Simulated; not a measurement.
# BRh2: one candidate structure, part 3 of 3

Where does BRh2 go from the start given, structure reported for this formula (Pnma, No. 62)?

DFT PBE, scalar-relativistic, plane waves, PAW. The steps go on from the part before.

## Step 4: Relaxing cell and atoms

The input, input.yaml:

```yaml
crystal:
  lattice:
    - [5.3550854728, 0.0, 0.0]
    - [0.0, 3.8375857613, 0.0]
    - [0.0, 0.0, 6.8014997583]
  atoms:
    - { symbol: B, position: [0.7311445771, 0.25, 0.6015793035] }
    - { symbol: B, position: [0.7688554229, 0.75, 0.1015793035] }
    - { symbol: B, position: [0.2311445771, 0.25, 0.8984206965] }
    - { symbol: B, position: [0.2688554229, 0.75, 0.3984206965] }
    - { symbol: Rh, position: [0.1231353919, 0.25, 0.5971922558] }
    - { symbol: Rh, position: [0.3768646081, 0.75, 0.0971922558] }
    - { symbol: Rh, position: [0.6231353919, 0.25, 0.9028077442] }
    - { symbol: Rh, position: [0.8768646081, 0.75, 0.4028077442] }
    - { symbol: Rh, position: [0.0054754223, 0.25, 0.1487095463] }
    - { symbol: Rh, position: [0.4945245777, 0.75, 0.6487095463] }
    - { symbol: Rh, position: [0.5054754223, 0.25, 0.3512904537] }
    - { symbol: Rh, position: [0.9945245777, 0.75, 0.8512904537] }
basis:
  ecutwfc: 420
kpoints:
  mp_grid: { grid: [8, 10, 6] }
hamiltonian:
  xc: pbe
scf:
  occupations: { method: gaussian, width: 0.1 }
output:
  forces: true
  stress: true
  eigenvalues: true
relax:
  adjacent_minimum: "off"
  f_tol: 0.01
  max_steps: 80
  cell: { stress_tol: 0.05 }
```

Run with:

```
$ dft run input.yaml --threads 1 --pin off --max-ram 2560MiB --backend cpu --events-out ev --progress --plain --runs-dir out
```

What it wrote:

```text
Warning: RAYON_NUM_THREADS=1 ignored (pool sized by the plan → 1); use --threads N
Engine: dft, x86_64-unknown-linux-gnu
Pseudopotentials: kind: paw
Pseudopotential: B, paw, valence charge 3, recommended cutoff 420 eV (normal), B.paw
Pseudopotential: Rh, paw, valence charge 17, recommended cutoff 420 eV (normal), Rh.paw
Functional definition: PBE
  parameter kappa = 0.804
  parameter beta = 0.06672455060314922
  exchange = pbe_x(kappa = kappa, mu = beta*pi^2/3)
  correlation = pbe_c(beta = beta)
Crystal: 12 atoms, lattice volume = 139.775 Å³
Basis set: ecut = 420 eV, 2739 PW (Γ), exchange–correlation on 72×54×96 points (8 copies of the dense FFT grid, shifted against one another)
Bands: 89, of which v1, the nominal top of the filled ones, is band 74 counted from 1 (73 counted from 0)
Symmetry: 8 space group operations
Space group: Pnma (ITA 62), of the structure as read, at distance tolerance 5.2e-5 Å
k-points: 120 of 480
Non-local potential: B, projectors of the file, l = 0: 2, l = 1: 2, l = 2: 1
Non-local potential: Rh, projectors of the file, l = 0: 3, l = 1: 2, l = 2: 2, l = 3: 1
PAW form: soft (Blöchl's): semilocal exchange-correlation on the pseudo side does not see the compensation charge
PAW one-centre angular grid: B, 110 points (default); XC on 64 Gauss nodes
PAW one-centre angular grid: Rh, 590 points (default); XC on 64 Gauss nodes
Initial density: superposition of atomic densities (neutral atoms: chi_scale 0, normalization atom), corrected by the library's trained network
Initial wavefunctions: pseudopotential atomic-orbital guess
Functional: x = pbe(κ = 0.804, μ = 0.2195149727645171), c = pbe(β = 0.06672455060314922)
SCF iter   1: F=—  HF=-51849.298677 eV  |F-HF|=—  |Δ(HF+E_count)|=         —  Δρ=1.17e-2  dr2=4.79e-2  ethr=1.77e-3  ⟨swp⟩=5.0  Hψ=36052  notcnv=0  defer=119
preconditioner: auto → Kerker (q_TF=auto, 2.754 Å⁻¹)  [metal: Δε(μ)=0.005 eV  Ē_g=6.653 eV  σ=0.100 eV  W_gap=0.03  n_scr=50 (ndim 8)  ℏωp=28.8 eV  f_vac=0.000  D(μ)=10.61/eV (n_scr^D=122)]
SCF iter   2: F=—  HF=-51849.301029 eV  |F-HF|=—  |Δ(HF+E_count)|=   2.35e-3  Δρ=6.12e-3  dr2=1.48e-2  ethr=3.24e-5  ⟨swp⟩=1.9  Hψ=13994  notcnv=0  defer=121
SCF iter   3: F=—  HF=-51849.300873 eV  |F-HF|=—  |Δ(HF+E_count)|=   1.56e-4  Δρ=6.25e-4  dr2=2.61e-4  ethr=9.97e-6  ⟨swp⟩=2.6  Hψ=16892  notcnv=0  defer=121
SCF iter   4: F=—  HF=-51849.300900 eV  |F-HF|=—  |Δ(HF+E_count)|=   2.71e-5  Δρ=1.56e-4  dr2=2.71e-5  ethr=1.76e-7  ⟨swp⟩=2.0  Hψ=14845  notcnv=0  defer=121
SCF iter   5: F=—  HF=-51849.300954 eV  |F-HF|=—  |Δ(HF+E_count)|=   5.41e-5  Δρ=3.99e-5  dr2=1.49e-6  ethr=1.83e-8  ⟨swp⟩=2.1  Hψ=14349  notcnv=0  defer=121
SCF iter   6: F=-51849.300954 eV  HF=-51849.300954 eV  |F-HF|=2.28e-8  |Δ(HF+E_count)|=   1.46e-7  Δρ=9.54e-6  dr2=8.28e-8  ethr=6.76e-11  ⟨swp⟩=7.7  Hψ=46049  notcnv=0
SCF 1 converged in 6 iterations: F = -51849.300954 eV  dr2 = 8.28e-8
relax step   1: F+E_penalty+E_count = -51849.30095387 eV  Δ(F+E_penalty+E_count) = +0.000e0 eV  max|allowed force component| = 7.357e-2 eV/Å  Δτ_max = 0.0000 Å  P = -0.118 GPa  Ω = 139.775 Å³  (6 SCF iters, dr2 threshold 1.00e-7 eV, accepted)
[... from here on, the SCF cycles and remarks between the steps are left out ...]
relax step   2: F+E_penalty+E_count = -51849.30255008 eV  Δ(F+E_penalty+E_count) = -1.596e-3 eV  max|allowed force component| = 1.049e-2 eV/Å  Δτ_max = 0.0073 Å  P = +0.195 GPa  Ω = 139.516 Å³  energy of the carried Pulay correction = +2.531e-4 eV  (6 SCF iters, dr2 threshold 3.38e-7 eV, accepted)
relax step   3: F+E_penalty+E_count = -51849.30261811 eV  Δ(F+E_penalty+E_count) = -6.802e-5 eV  max|allowed force component| = 8.402e-3 eV/Å  Δτ_max = 0.0010 Å  P = -0.039 GPa  Ω = 139.643 Å³  energy of the carried Pulay correction = +1.294e-4 eV  (6 SCF iters, dr2 threshold 3.02e-7 eV, accepted)
relax step   4: F+E_penalty+E_count = -51849.30282098 eV  Δ(F+E_penalty+E_count) = -2.029e-4 eV  max|allowed force component| = 7.220e-3 eV/Å  Δτ_max = 0.0038 Å  P = -0.011 GPa  Ω = 139.681 Å³  energy of the carried Pulay correction = +9.163e-5 eV  (6 SCF iters, dr2 threshold 1.93e-8 eV, accepted)
relax step   5: F+E_penalty+E_count = -51849.30263410 eV  Δ(F+E_penalty+E_count) = +1.869e-4 eV  max|allowed force component| = 2.767e-2 eV/Å  Δτ_max = 0.0048 Å  P = +0.041 GPa  Ω = 139.687 Å³  energy of the carried Pulay correction = +8.591e-5 eV  (6 SCF iters, dr2 threshold 6.99e-9 eV, rejected (line search))
relax step   6: F+E_penalty+E_count = -51849.30285988 eV  Δ(F+E_penalty+E_count) = -3.890e-5 eV  max|allowed force component| = 1.207e-3 eV/Å  Δτ_max = 0.0016 Å  P = +0.004 GPa  Ω = 139.690 Å³  energy of the carried Pulay correction = +8.332e-5 eV  (7 SCF iters, accepted)
relax step   7: F+E_penalty+E_count = -51849.30279239 eV  Δ(F+E_penalty+E_count) = +6.749e-5 eV  max|allowed force component| = 1.152e-3 eV/Å  Δτ_max = 0.0000 Å  P = +0.004 GPa  Ω = 139.690 Å³  stress off target by 1.93e-2 GPa  SCF on the basis re-selected at this cell (its energy is not comparable with the rows above)  (8 SCF iters)
basis re-selected at this cell: Δ(F+E_penalty+E_count) = +6.749e-5 eV, ΔP = -0.000 GPa vs the last step (what re-selecting the basis moved, of the pressure what is left beyond the Pulay correction that the steps carried, after the strain that the cell walked since its last selection, with what the two solves' SCF thresholds leave and, on support functions, any second-order correction that the steps lacked; it is no measure of the basis error at this ecutwfc). This SCF's stress stands 1.93e-2 GPa from its target on what of the cell is left free (relax.cell.stress_tol is 5.00e-2 GPa) and its largest allowed force component is 1.15e-3 eV/Å (relax.f_tol is 1.00e-2 eV/Å): within both
SCF converged after 8 iterations
Free energy (F): -51849.302792 eV
Harris-Foulkes:  -51849.302792 eV  (|F-HF|=7.28e-12)
Internal energy: -51849.248587 eV  (E = F + TS)
E sigma→0 (E₀):  -51849.275690 eV
Entropy (-TS):   -0.054205 eV (-4.517 meV/atom)
Fermi energy:    19.604575 eV
--- Per-component energies (eV) ---
  E_band       = -891.317976
  E_kinetic    = 4780.570856
  E_local      = -14162.514293  (includes V_loc(G=0)·N_el)
  E_nonlocal   = 2885.810039
  E_hartree    = 5085.480492
  E_xc         = -1904.396567
  E_vxc        = -2382.340927  (∫ρ·V_xc dr)
  E_paw        = -29012.128547  (= ΣΔE_a)
  E_vpaw       = -2183.811616  (= ΣTr[D̂ρ^β])
  E_aug_tail   = 0.006980  (compensation charges beyond the density's cutoff)
  E_ewald      = -19522.077548
  E_smearing   = -0.054205  (= −TS)
  E_closure    = -0.000000  (closes the sum)
  Σ components = -51849.302792   (vs F -51849.302792, Δ=0.00e0)
--- Forces (eV/Å), atoms counted from 1 ---
  atom   1  B      0.00043126    -0.00000000     0.00103318
  atom   2  B     -0.00043126     0.00000000     0.00103318
  atom   3  B      0.00043126    -0.00000000    -0.00103318
  atom   4  B     -0.00043126     0.00000000    -0.00103318
  atom   5  Rh    -0.00115207     0.00000000     0.00078670
  atom   6  Rh     0.00115207     0.00000000     0.00078670
  atom   7  Rh    -0.00115207     0.00000000    -0.00078670
  atom   8  Rh     0.00115207    -0.00000000    -0.00078670
  atom   9  Rh    -0.00109793     0.00000000     0.00065003
  atom  10  Rh     0.00109793    -0.00000000     0.00065003
  atom  11  Rh    -0.00109793     0.00000000    -0.00065003
  atom  12  Rh     0.00109793    -0.00000000    -0.00065003
  max |Σ_I F_I| component: 5.64e-18 eV/Å
--- Stress (GPa, compression-positive) ---
        0.001580      -0.000000       0.000000
       -0.000000      -0.009263       0.000000
        0.000000       0.000000       0.019287
  P = ⅓ Tr σ = 0.0039 GPa (0.039 kbar)
--- Band table (eV; the first three rows and the last of 120) ---
  k-point 0: bands = ["-59.0677", "-59.0412", "-59.0100", "-59.0074", "-58.9738", "-58.9575", "-58.9514", "-58.9438", "-27.1389", "-27.1186", "-27.1168", "-27.1138", "-27.0983", "-27.0639", "-27.0022", "-26.9980", "-26.9929", "-26.9636", "-26.9457", "-26.9316", "-26.9187", "-26.8702", "-26.8502", "-26.8203", "-26.8058", "-26.8033", "-26.7984", "-26.7520", "-26.7485", "-26.7243", "-26.6895", "-26.6706", "9.2442", "11.1103", "11.3126", "11.6258", "13.5449", "13.7191", "13.8649", "13.9357", "14.0779", "14.1469", "14.3717", "14.5171", "14.5448", "14.6230", "14.9141", "15.5956", "15.7027", "15.8323", "15.9556", "16.1030", "16.3628", "16.5846", "16.9554", "17.0405", "17.1056", "17.1145", "17.1835", "17.1867", "17.3737", "17.5775", "17.9060", "18.1249", "18.2861", "18.3217", "18.4904", "18.5619", "19.0156", "19.0378", "19.0625", "19.1623", "19.6078", "19.6639", "19.6662", "19.8880", "19.9425", "20.0202", "20.4354", "21.9566", "22.0084", "22.3085", "22.7213", "24.3880", "24.4571", "24.7900", "25.3391", "25.4810", "25.7958"]
[... 3 lines left out ...]
--- Relaxed structure (6 steps of the walk, 5 accepted, 1 SCFs on fresh bases) ---
  F+E_penalty+E_count = -51849.30279239 eV   max|allowed force component| = 1.152e-3 eV/Å   (the final SCF, on the basis selected at the relaxed cell)
  cell:  # Å, volume = 139.6897 Å³
    - [5.336257901427812, -3.577139545448432e-33, 2.5769956814065443e-19]
    - [-2.5634670969448457e-33, 3.8386098812630043, -1.210526894665389e-33]
    - [3.273044957592848e-19, -2.145463031604847e-33, 6.819516483117022]
  atoms:
    - { symbol: B, position: [0.7295282635090383, 0.25, 0.6015000396504684] }
    - { symbol: B, position: [0.7704717364909617, 0.75, 0.10150003965046837] }
    - { symbol: B, position: [0.22952826350903832, 0.25, 0.8984999603495316] }
    - { symbol: B, position: [0.2704717364909617, 0.75, 0.3984999603495317] }
    - { symbol: Rh, position: [0.12261189171801135, 0.25, 0.597420030084071] }
    - { symbol: Rh, position: [0.37738810828198877, 0.75, 0.09742003008407094] }
    - { symbol: Rh, position: [0.6226118917180112, 0.25, 0.9025799699159291] }
    - { symbol: Rh, position: [0.8773881082819887, 0.75, 0.402579969915929] }
    - { symbol: Rh, position: [0.004466509427543747, 0.25, 0.14949727894063444] }
    - { symbol: Rh, position: [0.4955334905724562, 0.75, 0.6494972789406344] }
    - { symbol: Rh, position: [0.5044665094275438, 0.25, 0.35050272105936553] }
    - { symbol: Rh, position: [0.9955334905724563, 0.75, 0.8505027210593656] }
```

Run time: 4.8 min. Hardware: 1 thread of Intel Xeon 6975P-C (Granite Rapids), shared host; peak memory 1.2 GiB.

The steps of the relaxation:

```
step  E - E(step 1) (eV/cell)  largest force component (eV/Å)  pressure (GPa)  volume (Å³)
   1                   0.0000                          0.0736           -0.12       139.77
   2                  -0.0016                          0.0105            0.19       139.52
   3                  -0.0017                          0.0084           -0.04       139.64
   4                  -0.0019                          0.0072           -0.01       139.68
   5                  -0.0017                          0.0277            0.04       139.69
   6                  -0.0019                          0.0012            0.00       139.69
   7                  -0.0018                          0.0012            0.00       139.69
```

Step 1 is the start. Step 7 repeats the geometry before it on a plane-wave basis chosen anew for that cell, so its energy need not be comparable with the rows above. Step 5 was tried and not accepted.

|  | before | after | change |
| --- | --- | --- | --- |
| a (Å) | 5.355 | 5.336 | -0.4 % |
| b (Å) | 3.838 | 3.839 | 0.0 % |
| c (Å) | 6.801 | 6.820 | +0.3 % |
| volume (Å³/atom) | 11.65 | 11.64 | -0.1 % |
| shortest distance (Å) | 2.088 | 2.091 | +0.2 % |
| space group (0.01 Å) | Pnma | Pnma | same |

Forces and stress were held to the start's 8 operations: a distortion of lower symmetry was not tested.

## Step 5: Results

This closing draws on all 3 parts. Changes of volume or cell count from the first structure of part 1.

Formation energies count from the elements, computed with the same settings in runs not shown here.

```
                          quantity                                                                      value
                              cell  a = 5.336 Å, b = 3.839 Å, c = 6.820 Å, α = 90.00°, β = 90.00°, γ = 90.00°
                       space group                                                              Pnma (No. 62)
                            volume                                                              11.64 Å³/atom
                   gap on the mesh                                                               none (metal)
formation energy from the elements                                                             -0.209 eV/atom
```

**Reading.** The space group stayed Pnma, and from the first guess the volume went from 13.37 to 11.64 Å³/atom. With -0.21 eV/atom it lies under the elements, which doesn't yet make it stable against other compounds of them.
